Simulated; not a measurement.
Runs of the program on SrCrO3. It takes space group Pm-3m (No. 221, cubic). The conventional cell has a = 3.893 Å, b = 3.893 Å, c = 3.893 Å, α = 90.00°, β = 90.00°, γ = 90.00°. Sr (site symmetry m-3m) has 12 O at 2.75 Å as nearest neighbours. Cr (site symmetry m-3m) is surrounded by 6 O at 1.95 Å. O (site symmetry 4/mmm) has 2 Cr at 1.95 Å as nearest neighbours. The cell comes from a database or a generator and needn't be the stable form of this composition.

```csv
level,U,cell,smearing,hubbard projectors,double counting,gap on the mesh (eV),pressure (GPa),moment (μB)
LDA+U,Cr d U = 6.2 eV,as given,gaussian 0.1 eV,ortho-atomic (the default),fll (the default),none,-9.4,2.00
PBE,-,as given,gaussian 0.02 eV,-,-,none,-6.1,2.00
PBEsol+D4+U,Cr d U = 7 eV,cell strained at random at fixed volume,fermi-dirac 0.1 eV,ortho-atomic (the default),fll (the default),none,(a),2.02
PBE,-,as given,fermi-dirac 0.05 eV,-,-,none,-6.1,2.00
```

Alike in all rows: task single point; potentials or basis built-in PAW; spin collinear, ferromagnetic start; k mesh 7 × 7 × 7; cutoff (eV) 420.

Task: Fill in the values left out.

Result: (a) -2.7.

Caveats: a cell with one magnetic atom can't hold antiferromagnetic order, which such compounds often take; the magnetic or orbital state may not be the lowest (some runs); the PAW data sets come from PBE, with cores solved anew for the run's functional, which leaves a small shift of forces and pressure (some runs); semilocal functionals often make such compounds metallic where correlation or magnetic order opens a gap, which also shifts bond lengths (some runs); pairwise dispersion overbinds metals, which lowers pressure and volume (some runs).

A k mesh can miss the band edges, and the runs leave out spin-orbit coupling on Sr.

A gap of «none» marks a metal or a gap under the smearing width.

Wall times with 5 atoms in the input: PBE single point (2 runs), 2.8 to 5.4 s each; LDA+U single point, 38 s; PBEsol+D4+U single point, 50 s. They ran on 2 threads of Arm Neoverse V1 or Arm Neoverse V2. Launch command of the longest: `dft run input.yaml --threads 2 --pin off --max-ram 5632MiB --backend cpu --events-out ev --progress --plain --runs-dir out`. Each time covers all that its run computed. The hosts were shared with other jobs. The program was a development build.
